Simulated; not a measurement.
# Ni3Sn2S2 (R-3m): from the listed cell to zero pressure

Where does the pressure of Ni3Sn2S2 (R-3m) vanish?

Method: DFT PBE, scalar-relativistic, plane waves, PAW.

**Experimental background.**

“Electron and phonon transport in shandite-structured Ni3Sn2S2”, 2016, arxiv:1609.08085 reports, for a powder of Ni3Sn2S2 at 293 K: lattice constant a 5.46771 ± 0.00007 Å.

The runs below are set against these values where they give the same quantity.

## 1. The system as given

Symmetry: R-3m, No. 166, trigonal system. Conventional cell: a = 5.459 Å, b = 5.459 Å, c = 13.169 Å, α = 90.00°, β = 90.00°, γ = 120.00°. Ni (site symmetry 2/m) has 2 S at 2.22 Å as nearest neighbours. Around Sn (site symmetry -3m) lie 6 Ni at 2.70 Å. Sn (site symmetry -3m) has 6 Ni at 2.73 Å and 2 S at 2.83 Å as nearest neighbours. S (site symmetry 3m) is surrounded by 3 Ni at 2.22 Å and 1 Sn at 2.83 Å.

Structure file:

```cif
data_structure
_symmetry_space_group_name_H-M 'R-3m:H'
_symmetry_Int_Tables_number 166
_cell_length_a 5.4594
_cell_length_b 5.4594
_cell_length_c 13.1686
_cell_angle_alpha 90.000
_cell_angle_beta 90.000
_cell_angle_gamma 120.000
_cell_volume 339.91
loop_
_atom_site_label
_atom_site_type_symbol
_atom_site_symmetry_multiplicity
_atom_site_Wyckoff_symbol
_atom_site_fract_x
_atom_site_fract_y
_atom_site_fract_z
_atom_site_occupancy
Ni1 Ni 9 e 0.00000 0.50000 0.00000 1
Sn1 Sn 3 b 0.33333 0.66667 0.16667 1
Sn2 Sn 3 a 0.00000 0.00000 0.00000 1
S1 S 6 c 0.33333 0.66667 0.88167 1
```

Starting moments: Ni 0.80 μB.

## 2. First run, at the start cell

Input file input.yaml:

```yaml
crystal:
  lattice:
    - [2.72972395, 1.5760068573, 4.3895359142]
    - [-2.72972395, 1.5760068573, 4.3895359142]
    - [0.0, -3.1520137147, 4.3895359142]
  atoms:
    - { symbol: Ni, position: [0.0, 0.5, 0.5], spin: 0.8 }
    - { symbol: Ni, position: [0.5, 0.0, 0.5], spin: 0.8 }
    - { symbol: Ni, position: [0.5, 0.5, 0.0], spin: 0.8 }
    - { symbol: Sn, position: [0.5, 0.5, 0.5] }
    - { symbol: Sn, position: [0.0, 0.0, 0.0] }
    - { symbol: S, position: [0.215, 0.215, 0.215] }
    - { symbol: S, position: [0.785, 0.785, 0.785] }
basis:
  ecutwfc: 420
  ecutrho_ratio: 4
kpoints:
  mp_grid: { grid: [8, 8, 8] }
hamiltonian:
  xc: pbe
scf:
  occupations: { method: gaussian, width: 0.05 }
output:
  forces: true
  stress: true
  eigenvalues: true
  populations: true
magnetization:
  spin_polarized: true
relax:
  f_tol: 0.01
  max_steps: 60
  cell: { stress_tol: 0.04 }
```

The run is started by

```console
> dft run input.yaml --threads 4 --pin off --max-ram 10240MiB --backend cpu --events-out ev --progress --plain --runs-dir out
```

Log:

```text
Warning: RAYON_NUM_THREADS=4 ignored (pool sized by the plan → 4); use --threads N
Engine: dft, x86_64-unknown-linux-gnu
Pseudopotentials: kind: paw
Pseudopotential: Ni, paw, valence charge 18, recommended cutoff 420 eV (normal), Ni.paw
Pseudopotential: Sn, paw, valence charge 14, recommended cutoff 420 eV (normal), Sn.paw
Pseudopotential: S, paw, valence charge 6, recommended cutoff 420 eV (normal), S.paw
Functional definition: PBE
  parameter kappa = 0.804
  parameter beta = 0.06672455060314922
  exchange = pbe_x(kappa = kappa, mu = beta*pi^2/3)
  correlation = pbe_c(beta = beta)
Crystal: 7 atoms, lattice volume = 113.304 Å³
Basis set: ecut = 420 eV, 2193 PW (Γ), exchange–correlation on 80×80×80 points (8 copies of the dense FFT grid, shifted against one another)
Bands: 58, of which v1, the nominal top of the filled ones, is band 47 counted from 1 (46 counted from 0)
Symmetry: 12 space group operations
Space group: R-3m (ITA 166), of the structure as read, at distance tolerance 4.8e-5 Å
Magnetic group: BNS 166.97 (UNI 1327), of the structure as read, at distance tolerance 4.8e-5 Å
k-points: 65 of 512
Non-local potential: Ni, projectors of the file, l = 0: 3, l = 1: 2, l = 2: 3, l = 3: 1
Non-local potential: Sn, projectors of the file, l = 0: 2, l = 1: 2, l = 2: 2, l = 3: 2
Non-local potential: S, projectors of the file, l = 0: 2, l = 1: 2, l = 2: 2
PAW form: soft (Blöchl's): semilocal exchange-correlation on the pseudo side does not see the compensation charge
PAW one-centre angular grid: Ni, 590 points (default); XC on 64 Gauss nodes
PAW one-centre angular grid: Sn, 590 points (default); XC on 64 Gauss nodes
PAW one-centre angular grid: S, 110 points (default); XC on 64 Gauss nodes
Initial density: superposition of atomic densities (chi_scale 0.1, normalization cell, long waves kept (reshape's long-wave potential 0.01 eV rms))
Starting moments: Σ|m| = 2.4 μB on 3 of 7 sites
Initial wavefunctions: pseudopotential atomic-orbital guess
Functional: x = pbe(κ = 0.804, μ = 0.2195149727645171), c = pbe(β = 0.06672455060314922)
SCF iter   1: F=—  HF=-31367.246169 eV  |F-HF|=—  |Δ(HF+E_count)|=         —  Δρ=7.37e-2 (↑3.15e-2 ↓7.37e-2)  dr2=1.34e1  dr2_m=5.50e-1  M=1.197 μB ∫|m|=1.528 μB  β_m=0.30  ethr=3.10e-3  ⟨swp⟩=6.8  Hψ=29242  notcnv=0  defer=42
Mixer restart at iter 1: flushing history
preconditioner: auto → Kerker (q_TF=auto, 2.645 Å⁻¹)  [metal: Δε(μ)=0.002 eV  Ē_g=12.785 eV  σ=0.050 eV  W_gap=0.02  n_scr=26 (ndim 8)  ℏωp=29.2 eV  f_vac=0.000  D(μ)=5.36/eV (n_scr^D=58)]
spin=Collinear: Kerker preconditioning applied to the charge; magnetization (m = ρ↑ − ρ↓) channel mixes plain (no charge-response kernel on spin).
SCF iter   2: F=—  HF=-31371.473410 eV  |F-HF|=—  |Δ(HF+E_count)|=    4.23e0  Δρ=3.97e-2 (↑1.67e-2 ↓3.97e-2)  dr2=4.68e0  dr2_m=4.22e-1  M=1.062 μB ∫|m|=1.402 μB  β_m=0.43  ethr=3.10e-3  ⟨swp⟩=2.9  Hψ=12664  notcnv=0  defer=478
SCF iter   3: F=—  HF=-31373.867537 eV  |F-HF|=—  |Δ(HF+E_count)|=    2.39e0  Δρ=4.19e-2 (↑1.06e-2 ↓4.19e-2)  dr2=4.62e0  dr2_m=3.32e-1  M=0.738 μB ∫|m|=1.021 μB  β_m=0.17  ethr=3.10e-3  ⟨swp⟩=2.0  Hψ=9606  notcnv=0  defer=488
SCF iter   4: F=—  HF=-31374.622053 eV  |F-HF|=—  |Δ(HF+E_count)|=   7.55e-1  Δρ=2.12e-2 (↑2.12e-2 ↓1.15e-2)  dr2=8.97e-1  dr2_m=1.62e-1  M=0.611 μB ∫|m|=0.842 μB  β_m=0.55  ethr=3.10e-3  ⟨swp⟩=3.0  Hψ=11351  notcnv=0  defer=488
SCF iter   5: F=—  HF=-31374.243745 eV  |F-HF|=—  |Δ(HF+E_count)|=   3.78e-1  Δρ=7.71e-3 (↑7.71e-3 ↓2.21e-3)  dr2=6.57e-2  dr2_m=1.48e-2  M=0.306 μB ∫|m|=0.391 μB  β_m=0.78  ethr=9.54e-4  ⟨swp⟩=3.0  Hψ=13055  notcnv=0  defer=530
SCF iter   6: F=—  HF=-31374.289835 eV  |F-HF|=—  |Δ(HF+E_count)|=         —  Δρ=9.12e-3 (↑9.12e-3 ↓2.63e-3)  dr2=1.17e-1  dr2_m=1.27e-2  M=0.126 μB ∫|m|=0.165 μB  β_m=0.78  ethr=6.99e-5  ⟨swp⟩=2.3  Hψ=11186  notcnv=0  defer=530
Mixer restart at iter 6: flushing history
SCF iter   7: F=—  HF=-31374.337917 eV  |F-HF|=—  |Δ(HF+E_count)|=   4.81e-2  Δρ=1.23e-2 (↑7.96e-3 ↓1.23e-2)  dr2=2.59e-1  dr2_m=5.45e-3  M=0.072 μB ∫|m|=0.097 μB  β_m=0.41  ethr=6.99e-5  ⟨swp⟩=3.0  Hψ=15051  notcnv=0  defer=530  recentre
SCF iter   8: F=—  HF=-31374.281013 eV  |F-HF|=—  |Δ(HF+E_count)|=   5.69e-2  Δρ=4.89e-3 (↑4.89e-3 ↓9.08e-4)  dr2=2.43e-2  dr2_m=6.38e-3  M=0.088 μB ∫|m|=0.117 μB  β_m=0.35  ethr=6.99e-5  ⟨swp⟩=2.7  Hψ=15863  notcnv=0  defer=529
SCF iter   9: F=—  HF=-31374.279119 eV  |F-HF|=—  |Δ(HF+E_count)|=   1.89e-3  Δρ=2.19e-3 (↑7.68e-4 ↓2.19e-3)  dr2=1.82e-3  dr2_m=2.00e-3  M=0.052 μB ∫|m|=0.069 μB  β_m=0.65  ethr=2.58e-5  ⟨swp⟩=2.0  Hψ=10436  notcnv=0  defer=529
SCF iter  10: F=—  HF=-31374.278822 eV  |F-HF|=—  |Δ(HF+E_count)|=   2.97e-4  Δρ=5.29e-4 (↑5.29e-4 ↓1.36e-4)  dr2=1.46e-4  dr2_m=9.19e-5  M=0.012 μB ∫|m|=0.016 μB  β_m=0.83  ethr=1.94e-6  ⟨swp⟩=2.0  Hψ=12279  notcnv=0  defer=529
SCF iter  11: F=—  HF=-31374.278897 eV  |F-HF|=—  |Δ(HF+E_count)|=   7.57e-5  Δρ=2.01e-4 (↑2.01e-4 ↓1.62e-4)  dr2=7.60e-5  dr2_m=5.80e-7  M=0.002 μB ∫|m|=0.002 μB  β_m=0.91  ethr=1.55e-7  ⟨swp⟩=1.5  Hψ=8957  notcnv=0  defer=529
SCF iter  12: F=—  HF=-31374.278908 eV  |F-HF|=—  |Δ(HF+E_count)|=   1.07e-5  Δρ=1.62e-5 (↑7.12e-6 ↓1.62e-5)  dr2=5.66e-7  dr2_m=6.46e-8  M=0.001 μB ∫|m|=0.001 μB  β_m=0.96  ethr=8.08e-8  ⟨swp⟩=2.0  Hψ=9739  notcnv=0  defer=529
SCF iter  13: F=—  HF=-31374.278908 eV  |F-HF|=—  |Δ(HF+E_count)|=   3.61e-8  Δρ=7.02e-6 (↑5.06e-6 ↓7.02e-6)  dr2=1.51e-7  dr2_m=2.16e-9  M=0.000 μB ∫|m|=0.000 μB  β_m=0.98  ethr=6.02e-10  ⟨swp⟩=2.0  Hψ=10072  notcnv=0  defer=529
SCF iter  14: F=—  HF=-31374.278908 eV  |F-HF|=—  |Δ(HF+E_count)|=   8.67e-9  Δρ=1.08e-6 (↑1.08e-6 ↓1.01e-6)  dr2=4.22e-9  dr2_m=1.12e-11  M=0.000 μB ∫|m|=0.000 μB  β_m=0.96  ethr=1.60e-10  ⟨swp⟩=2.1  Hψ=9433  notcnv=0  defer=529
SCF iter  15: F=-31374.278908 eV  HF=-31374.278908 eV  |F-HF|=1.30e-9  |Δ(HF+E_count)|=  5.38e-10  Δρ=7.15e-7 (↑5.71e-7 ↓7.15e-7)  dr2=1.56e-9  dr2_m=8.40e-12  M=-0.000 μB ∫|m|=0.000 μB  ethr=4.49e-12  ⟨swp⟩=9.3  Hψ=31921  notcnv=0
WARN: the starting moments were not kept: the SCF closed with an absolute magnetisation of 1.2e-5 μB, where they sum to 2.4 μB in size (3 sites). That is at most 0.1 of that sum. Measured as dr2_m measures the in/out step, that magnetisation stands 7.1e-11 eV from none, at or under the dr2_threshold of 1.0e-7 eV: it is no larger than a step whose dr2_m would equal this threshold. The system may hold no moment; this SCF shows only that its start led to no more than that. To try another start: raise the starting moments (crystal.atoms[].spin, magnetization.per_species, magnetization.initial_magnetization, or on a non-collinear deck that types none of these the spinor_matrix: blocks that start its atoms; where the total moment is fixed, keep their sum and leave initial_magnetization as it is; typed ones take the place of any that the run laid by itself, positive ones on a crystal's lanthanoids without a Hubbard term where scf.initial_density.shell_occupations: [] is typed) or, if the notice of its spin-set hold's release reads "site moments contracting" or "site moments show no strong build", lengthen the hold (scf.mixing.spin_hold: { on: { confirm: 4 } }). Each may lead to a state that holds a moment. A second SCF, from the converged charge density, with the starting moments and any scf.initial_density.shell_occupations laid on it anew, would have followed, and was not run: the deck does not ask for one (magnetization.retry_lost_moments is false, the default). To let it run, set magnetization.retry_lost_moments: true and run the deck again, where that key's refused combinations let it; where memory then withholds it, that run's warning says so.
SCF 1 converged in 15 iterations: F = -31374.278908 eV  dr2 = 1.56e-9
relax step   1: F+E_penalty+E_count = -31374.27890795 eV  Δ(F+E_penalty+E_count) = +0.000e0 eV  max|allowed force component| = 7.415e-1 eV/Å  Δτ_max = 0.0000 Å  P = +1.264 GPa  Ω = 113.304 Å³  (15 SCF iters, dr2 threshold 1.00e-7 eV, accepted)
[... 20 lines left out ...]
relax step   2: F+E_penalty+E_count = -31374.34247515 eV  Δ(F+E_penalty+E_count) = -6.357e-2 eV  max|allowed force component| = 2.820e-1 eV/Å  Δτ_max = 0.0699 Å  P = -1.124 GPa  Ω = 118.465 Å³  energy of the carried Pulay correction = -1.764e-3 eV  (10 SCF iters, dr2 threshold 7.00e-7 eV, accepted)
[... 16 lines left out ...]
relax step   3: F+E_penalty+E_count = -31374.35574316 eV  Δ(F+E_penalty+E_count) = -1.327e-2 eV  max|allowed force component| = 8.787e-2 eV/Å  Δτ_max = 0.0094 Å  P = -0.330 GPa  Ω = 117.996 Å³  energy of the carried Pulay correction = -1.607e-3 eV  (9 SCF iters, dr2 threshold 7.00e-7 eV, accepted)
[... 13 lines left out ...]
relax step   4: F+E_penalty+E_count = -31374.36011304 eV  Δ(F+E_penalty+E_count) = -4.370e-3 eV  max|allowed force component| = 6.997e-3 eV/Å  Δτ_max = 0.0046 Å  P = +0.090 GPa  Ω = 117.868 Å³  energy of the carried Pulay correction = -1.564e-3 eV  (7 SCF iters, dr2 threshold 7.00e-7 eV, accepted)
[... 14 lines left out ...]
relax step   5: F+E_penalty+E_count = -31374.36010603 eV  Δ(F+E_penalty+E_count) = +7.018e-6 eV  max|allowed force component| = 5.144e-4 eV/Å  Δτ_max = 0.0003 Å  P = +0.003 GPa  Ω = 117.987 Å³  energy of the carried Pulay correction = -1.604e-3 eV  (8 SCF iters, dr2 threshold 2.45e-8 eV, accepted)
[... 17 lines left out ...]
relax step   6: F+E_penalty+E_count = -31374.36153008 eV  Δ(F+E_penalty+E_count) = -1.424e-3 eV  max|allowed force component| = 7.035e-4 eV/Å  Δτ_max = 0.0000 Å  P = -0.005 GPa  Ω = 117.987 Å³  stress off target by 5.18e-3 GPa  SCF on the basis re-selected at this cell (its energy is not comparable with the rows above)  (11 SCF iters)
basis re-selected at this cell: Δ(F+E_penalty+E_count) = -1.424e-3 eV, ΔP = -0.008 GPa vs the last step (what re-selecting the basis moved, of the pressure what is left beyond the Pulay correction that the steps carried, after the strain that the cell walked since its last selection, with what the two solves' SCF thresholds leave and, on support functions, any second-order correction that the steps lacked; it is no measure of the basis error at this ecutwfc). This SCF's stress stands 5.18e-3 GPa from its target on what of the cell is left free (relax.cell.stress_tol is 4.00e-2 GPa) and its largest allowed force component is 7.03e-4 eV/Å (relax.f_tol is 1.00e-2 eV/Å): within both
SCF converged after 11 iterations
Magnetization: -0.0000 μB (47.0000 up, 47.0000 down)
Absolute magnetization: 0.0000 μB (∫|ρ↑−ρ↓|, with the PAW one-centre terms)
Spin contamination: 0.0000 ħ² per cell (⟨S²⟩ above its minimum at these occupations)
Per-site moments (μB) at R_I (Å): [(-7.379327424658309e-10, 0.9004019092726512), (-7.379328181360274e-10, 0.9004019092726512), (-7.379326932904562e-10, 0.9004019092726516), (-3.435890519826245e-11, 1.1239678078003392), (-3.802721608645235e-11, 1.1473484225608888), (-1.2483553892553828e-10, 0.9004019092726512), (-1.248355561978849e-10, 0.9004019092726516)]
Free energy (F): -31374.361530 eV
Harris-Foulkes:  -31374.361530 eV  (|F-HF|=7.28e-12)
Internal energy: -31374.355934 eV  (E = F + TS)
E sigma→0 (E₀):  -31374.358732 eV
Entropy (-TS):   -0.005596 eV (-0.799 meV/atom)
Fermi energy:    12.545891 eV
--- Per-component energies (eV) ---
  E_band       = -1213.394275
  E_kinetic    = 1441.933593
  E_local      = -16206.612850  (includes V_loc(G=0)·N_el)
  E_nonlocal   = 1912.467013
  E_hartree    = 7327.197111
  E_xc         = -1214.493403
  E_vxc        = -696.141136  (∫ρ·V_xc dr)
  E_paw        = -14375.059790  (= ΣΔE_a)
  E_vpaw       = -2319.436872  (= ΣTr[D̂ρ^β])
  E_aug_tail   = 0.001513  (compensation charges beyond the density's cutoff)
  E_ewald      = -10259.789121
  E_smearing   = -0.005596  (= −TS)
  E_closure    = -0.000000  (closes the sum)
  Σ components = -31374.361530   (vs F -31374.361530, Δ=0.00e0)
--- Forces (eV/Å), atoms counted from 1 ---
  atom   1  Ni     0.00000000     0.00000000     0.00000000
  atom   2  Ni     0.00000000     0.00000000     0.00000000
  atom   3  Ni    -0.00000000    -0.00000000     0.00000000
  atom   4  Sn     0.00000000     0.00000000    -0.00000000
  atom   5  Sn     0.00000000     0.00000000     0.00000000
  atom   6  S      0.00000000    -0.00000000     0.00070346
  atom   7  S      0.00000000     0.00000000    -0.00070346
  max |Σ_I F_I| component: 9.25e-18 eV/Å
--- Stress (GPa, compression-positive) ---
       -0.004377       0.000000      -0.000000
        0.000000      -0.004377       0.000000
        0.000000       0.000000      -0.005180
  P = ⅓ Tr σ = -0.0046 GPa (-0.046 kbar)
--- Band table (eV; the first three rows and the last of 130) ---
  k-point 0 ↑: bands = ["-90.6242", "-90.6205", "-90.6205", "-51.3103", "-51.2863", "-51.2863", "-50.9661", "-50.9454", "-50.9454", "-50.8810", "-50.8810", "-50.8663", "-9.0820", "-9.0820", "-9.0221", "-9.0221", "-9.0129", "-8.9776", "-8.9452", "-8.9452", "-8.8719", "-8.8719", "-2.0939", "-0.5610", "4.3885", "6.0064", "6.8188", "6.8538", "6.8538", "8.0848", "8.8578", "8.8578", "9.9500", "9.9545", "9.9545", "10.0672", "10.0672", "10.3871", "10.5542", "10.5542", "10.8066", "10.8066", "11.1605", "11.2344", "11.2344", "11.8373", "12.0821", "12.2962", "12.2962", "12.7086", "15.5526", "15.5526", "15.8094", "15.8094", "16.5204", "20.2810", "22.0948", "22.1913"]
[... 3 lines left out ...]
--- Relaxed structure (5 steps of the walk, 5 accepted, 1 SCFs on fresh bases) ---
  F+E_penalty+E_count = -31374.36153008 eV   max|allowed force component| = 7.035e-4 eV/Å   (the final SCF, on the basis selected at the relaxed cell)
  cell:  # Å, volume = 117.9872 Å³
    - [2.78145072135973, 1.605871322698003, 4.40252257814653]
    - [-2.78145072135973, 1.605871322698003, 4.40252257814653]
    - [-2.0466843239334402e-34, -3.211742645446154, 4.402522578128238]
  atoms:
    - { symbol: Ni, position: [-1.1102230246251565e-16, 0.4999999999999999, 0.49999999999999994] }
    - { symbol: Ni, position: [0.4999999999999999, -1.1102230246251565e-16, 0.49999999999999994] }
    - { symbol: Ni, position: [0.4999999999999999, 0.4999999999999999, 5.551115123125783e-17] }
    - { symbol: Sn, position: [0.49999999999999994, 0.49999999999999994, 0.49999999999999994] }
    - { symbol: Sn, position: [4.704704633066616e-20, 4.704704633066619e-20, 4.7047046327631686e-20] }
    - { symbol: S, position: [0.22139510406725163, 0.22139510406725163, 0.22139510406725166] }
    - { symbol: S, position: [0.7786048959327482, 0.7786048959327482, 0.7786048959327484] }
--- Löwdin populations: 7 sites ---
  site symbol       q [e]    m [muB]
     0     Ni     17.5147    -0.0000
     1     Ni     17.5147    -0.0000
     2     Ni     17.5147    -0.0000
     3     Sn     14.0771     0.0000
     4     Sn     14.0763     0.0000
     5      S      6.3106    -0.0000
     6      S      6.3106    -0.0000
  spilling = 0.007247 (of n_electrons = 94.000000)
```

It took 7.2 min on 4 threads of Intel Xeon at 2.50GHz (Skylake/Cascade Lake), shared host; peak memory 1 GiB.

Relaxation path:

| step | energy from step 1 (meV/atom) | largest force component (eV/Å) | pressure (GPa) | volume (Å³/atom) |
| --- | --- | --- | --- | --- |
| 1 | 0.0 | 0.741 | 1.26 | 16.186 |
| 2 | -9.1 | 0.282 | -1.12 | 16.924 |
| 3 | -11.0 | 0.088 | -0.33 | 16.857 |
| 4 | -11.6 | 0.007 | 0.09 | 16.838 |
| 5 | -11.6 | 0.001 | 0.00 | 16.855 |
| 6 | -11.8 | 0.001 | 0.00 | 16.855 |

Step 1 is the start. Step 6 repeats the geometry before it on a plane-wave basis chosen anew for the final cell, which shifts the energy by -0.2 meV/atom. The run keeps the 12 symmetry operations that it found, so it can't reach a distortion that breaks them.

Result: volume 16.855 Å³/atom, pressure 0.00 GPa, a metal on this mesh, no moment left.

## 3. What came out

```
         quantity                                                                        value
           volume                                                               16.855 Å³/atom
         pressure                                                                     0.00 GPa
conventional cell  a = 5.563 Å, b = 5.563 Å, c = 13.208 Å, α = 90.00°, β = 90.00°, γ = 120.00°
  gap on the mesh                                                                 none (metal)
```

What this shows: The volume went from 16.19 to 16.86 Å³/atom (+4.1 %), where 0.00 GPa is left. Against the measured lattice constant a of Ni3Sn2S2, 5.46771 Å (293 K; powder; “Electron and phonon transport in shandite-structured Ni3Sn2S2”, 2016, arxiv:1609.08085), the calculated 5.563 Å is off by +1.7 %. The calculation has no thermal expansion or zero-point motion. A run loses the moments it was seeded with; other starts can end magnetic. Spin–orbit coupling is left out, though the cell holds Sn; it can open a gap where p bands cross.
